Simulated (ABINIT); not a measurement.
The system is YN.

```xyz
2
Lattice="0.0000 2.6480 2.6480 2.6480 0.0000 2.6480 2.6480 2.6480 0.0000" Properties=species:S:1:pos:R:3 pbc="T T T"
Y     0.0000    0.0000    0.0000
N     1.3240    1.3240    1.3240
```

The cell comes from a database or a generator and needn't be the stable form of this composition.

Base run:

```yaml
Program: ABINIT 10.8.3 (patched build)
Functional: SCAN
Potentials_or_basis: JTH PAW PBE v2.0
Cutoff: 844 eV
k_mesh: 9 × 9 × 9
Occupations: fermi-dirac, width 0.05 eV
Spin: no spin polarisation
```

Its results: band gap on the k mesh 2.44 eV, indirect (least direct gap 2.64 eV); pressure 0.6 GPa.

The run is repeated on the same cell with these changes: functional from SCAN to PBEsol. What comes out?

Band gap on the k mesh 2.00 eV, indirect (least direct gap 2.25 eV); pressure -4.5 GPa.

SCAN gives the wider gap, since meta-GGAs in the generalised Kohn-Sham scheme recover part of the derivative discontinuity.

Caveats: the PAW data sets were made with another functional, which shifts forces and pressure a little; an odd mesh through Γ misses points on the zone boundary, where band edges often lie.

Wall time of the runs with 2 atoms in the input: PBEsol single point, 33 s; SCAN single point, 87 s. They ran on one thread of Arm Neoverse V2. Launch command: `abinit run.abi > log 2>&1`. This isn't a like-for-like benchmark. The hosts were shared with other jobs, which can slow a run.
